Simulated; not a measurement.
Structures of ZnSnO3: which is lowest?

Plane-wave DFT with scalar-relativistic PAW potentials, cutoff 420 eV, Γ-centred meshes chosen by cell and gap, Gaussian smearing with energies taken to zero width. Every cell was relaxed (cell and atoms) in a run of its own, within the symmetry of its start. Functional: PBE.

Relaxed structures (starts from databases or built by putting these elements on another compound's sites):
A. R-3, 10 atoms in the computed cell, a = 5.372 Å, c = 14.278 Å; sites (symmetry × multiplicity) Zn 3. × 6, Sn 3. × 6, O 1 × 18; start: database
B. R-3c, 10 atoms in the computed cell, a = 5.373 Å, c = 14.258 Å; sites (symmetry × multiplicity) Zn 32 × 6, Sn -3. × 6, O .2 × 18; start: built
C. R3c, 10 atoms in the computed cell, a = 5.342 Å, c = 14.210 Å; sites (symmetry × multiplicity) Zn 3. × 6, Sn 3. × 6, O 1 × 18; start: database

Task: Rank them by energy. Could pressure change the order?

Result:
```tsv
structure	group	E − E(lowest) (meV/atom)	V (Å³/atom)	gap on mesh (eV)
C	R3c	0.0	11.71	1.10
A	R-3	13.5	11.89	1.35
B	R-3c	15.2	11.88	1.06
```

C is lowest, 13 meV/atom under A. The lowest is also the densest of these, so pressure wouldn't bring one of the others in at first order. Other structures may lie lower than all of these, and vibrations aren't counted.

Run times: 3 timed runs behind this (PBE cell relaxation; inputs of 10 atoms) took 51 s to 3 min of wall time each, on 1 to 2 threads of various Arm Neoverse and Intel Xeon processors. Launch command of the longest: `dft run input.yaml --threads 2 --pin off --max-ram 5120MiB --backend cpu --events-out ev --progress --plain --runs-dir out`. The hosts were shared, and the program was a development build.
